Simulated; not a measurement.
## ZrRu: stiffness from a series of strains

```xyz
2
Lattice="3.2500 0.0000 0.0000 0.0000 3.2500 0.0000 0.0000 0.0000 3.2500" Properties=species:S:1:pos:R:3 pbc="T T T"
Zr    1.6250    1.6250    1.6250
Ru    0.0000    0.0000    0.0000
```

Atoms are numbered in the order listed.

Conventional cell: a = 3.250 Å, b = 3.250 Å, c = 3.250 Å, α = 90.00°, β = 90.00°, γ = 90.00°. Around Zr (atom 1) lie 8 Ru at 2.81 Å. Around Ru (atom 2) lie 8 Zr at 2.81 Å.

The cell comes from COD entry 1539013, which wasn't checked; take it as a given geometry.

The calculation used an electronic-structure code, DFT, PBEsol, all-electron LAPW, scalar-relativistic.

Numerical set-up: a Γ-centred 13×13×13 k mesh, Fermi–Dirac smearing of 0.08 eV, basis error target 0.25 meV/atom, no spin polarisation.

The strain is applied along the Cartesian axes of the cell as listed (γ is the engineering shear, twice εxy = εyz = εzx). Fractional coordinates are held (clamped ions).

σ is the change of stress from the unstrained cell, whose pressure is -3.16 GPa (positive in compression); in σ tension is positive, so slopes are stress–strain coefficients at that pressure. In a metal the k mesh adds noise.

Only quantities that a quadratic follows smoothly over the whole series are listed; rougher ones are left out.

```tsv
γ	σxy (GPa)
-0.0200	-1.38
0.0000	0.00
0.0100	0.63
0.0200	1.23
```

Q: Fit the series and read off the stiffness at zero strain.

A: Least-squares fits y = p0 + p1 x + p2 x² to the rows give σxy (GPa): p1 = 65.2, p2 = -180. So C44 (clamped ions) = 65 GPa.

Q: One run, at γ = -0.0100, is withheld. Predict its row.

A: The fits give -0.67; the run gave -0.67.

Cost: 5 timed runs behind this (inputs of 2 atoms) needed 30 s to 2.4 min of wall time each (median 97 s), on one thread of Intel Xeon 6975P-C (Granite Rapids) or Intel Xeon Platinum 8488C (Sapphire Rapids). Launch command: `dft run input.yaml --threads 1 --pin off --max-ram 3072MiB --backend cpu --events-out ev --progress --plain --runs-dir out`. The hosts were shared with other jobs. The program was a development build.
